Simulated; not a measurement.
Is this AlGaP2 structure stable?

It was relaxed at this level from a Materials Project cell.

Level of theory: DFT PBE, scalar-relativistic, plane waves, PAW. Cutoff 420 eV, Γ-centred 8×8×6 mesh (4-atom cell), Gaussian smearing of 0.02 eV, no spin polarisation.

```cif
data_structure
_symmetry_space_group_name_H-M 'P 1'
_symmetry_Int_Tables_number 1
_cell_length_a 3.8961
_cell_length_b 3.8961
_cell_length_c 5.5020
_cell_angle_alpha 90.000
_cell_angle_beta 90.000
_cell_angle_gamma 90.000
_cell_volume 83.52
loop_
_atom_site_label
_atom_site_type_symbol
_atom_site_fract_x
_atom_site_fract_y
_atom_site_fract_z
_atom_site_occupancy
Al1 Al 0.50000 0.50000 0.50000 1
Ga1 Ga 0.00000 0.00000 0.00000 1
P1 P 0.00000 0.50000 0.25116 1
P2 P 0.50000 0.00000 0.74884 1
```

Energies over the elements count from the elements' standard structures at the same level, with no fitted energy shifts. The references include black phosphorus.

Task: These tests were run: energy against the elements; phonons on a 2×2×1 q mesh. What do they show?

Result:

```
                       test                                                                                    result
energy against the elements                                                                            −0.530 eV/atom
  phonons on a 2×2×1 q mesh  no imaginary mode on the mesh, but the interpolation dips to 20i cm⁻¹ between its points
```

It fails none of these tests outright. Competing phases weren't compared here. Undecided within the accuracy: phonons on a 2×2×1 q mesh.

The reference form of P is held partly by dispersion forces, which this level lacks. The run for the phonons used an 8×8×6 k mesh.

Wall times, where recorded: PBE single point (4 atoms), 2.4 s; PBE cell relaxation (4 atoms), 60 s; PBE phonon run, 7.1 min. They ran on one thread of Intel Xeon Platinum 8488C (Sapphire Rapids). Launch command: `dft run input.yaml --threads 1 --pin off --max-ram 2560MiB --backend cpu --events-out ev --progress --plain --runs-dir out`. Each time covers all that its run computed. The hosts were shared with other jobs. The program was a development build.
